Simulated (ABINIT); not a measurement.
The system is TiSeS.

```
Se Ti S
1.0
     3.48827    0.00000    0.00000
    -1.74413    3.02093    0.00000
     0.00000    0.00000    6.18189
Se Ti S
1 1 1
Direct
  0.66667 0.33333 0.24321
  0.33333 0.66667 0.98598
  0.00000 0.00000 0.77081
```

The cell comes from a database or a generator and needn't be the stable form of this composition.

```yaml
Program: ABINIT 10.8.3 (patched build)
Task: relaxation of cell and atoms
Functional: LDA
Potentials_or_basis: PseudoDojo NC SR LDA v0.4.1 standard
Cutoff: 1170 eV
k_mesh: 7 × 7 × 4
Occupations: fermi-dirac, width 0.05 eV
Spin: no spin polarisation
```

At the start: pressure -5.2 GPa; volume 21.71 Å³/atom.

**Question.** Where does the relaxation end?

**Answer.** Over 13 steps the energy falls by 42.8 meV/atom and the volume is 18.64 Å³/atom (-14.1 %); space group P3m1 (No. 156, to 0.05 Å).

Step by step:
```csv
step,energy change (eV),largest force (eV/Å),pressure (GPa),volume (Å³)
1,0.0000,0.3000,-5.20,65.14
2,-0.0320,0.1391,-3.85,64.11
3,-0.0701,0.4435,0.24,61.30
4,-0.0741,0.4000,0.10,61.23
5,-0.0899,0.1205,-0.31,60.16
6,-0.0910,0.1061,-0.34,60.11
7,-0.1108,0.4569,-0.01,57.68
8,-0.1153,0.4815,0.03,56.99
9,-0.1228,0.3583,0.20,55.31
10,-0.1266,0.2151,-0.15,55.91
11,-0.1283,0.0186,-0.11,56.00
12,-0.1283,0.0011,-0.02,55.96
13,-0.1283,0.0004,0.00,55.93
```

Final structure:
```
CELL_PARAMETERS angstrom
3.37220 0.00000 0.00000
-1.68610 2.92041 0.00000
0.00000 0.00000 5.67954
ATOMIC_POSITIONS crystal
Se 0.66667 0.33333 0.26813
Ti 0.33333 0.66667 0.98519
S 0.00000 0.00000 0.74668
```

Timing: a run of the LDA cell relaxation behind this (3 atoms in its input) took 17 min of wall time on 4 MPI ranks of Arm Neoverse V1. The command was `mpirun --bind-to none -np 4 abinit run.abi > log 2>&1`. The host was shared with other jobs, which can slow a run.
